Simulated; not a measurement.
**Convergence of Cs**

```
Cs
1.0
    -3.12847    3.12847    3.12847
     3.12847   -3.12847    3.12847
     3.12847    3.12847   -3.12847
Cs
1
Direct
  0.00000 0.00000 0.00000
```

The cell is the one relaxed in the Materials Project (mp-1), not relaxed further here; entries there can be hypothetical.

No spin–orbit coupling, which matters for the heavy atoms here.

The calculation used DFT, r2SCAN, all-electron LAPW, scalar-relativistic.

Numerical set-up: a Γ-centred 9×9×9 k mesh, Fermi–Dirac smearing of 0.03 eV, basis error target 1 meV/atom, no spin polarisation. One setting is then changed at a time.

| filling | energy at zero smearing less the base's (meV/atom) | P (GPa) | cutoff chosen (eV) |
| --- | --- | --- | --- |
| Fermi–Dirac 0.03 eV (base) | 0.0 | 0.01 | 42 |
| tetrahedron | 2.0 | – | 42 |
| cold 0.15 eV | -0.8 | 0.01 | 42 |
| Gaussian 0.2 eV | 0.1 | 0.01 | 42 |
| Fermi–Dirac 0.15 eV | 1.1 | 0.01 | 42 |
| Fermi–Dirac 0.28 eV | 0.7 | 0.03 | 42 |

Timing: 6 timed runs behind this took 2.5 to 4.6 s of wall time each (median 2.6 s), on one thread (processor not recorded). The program was a development build.
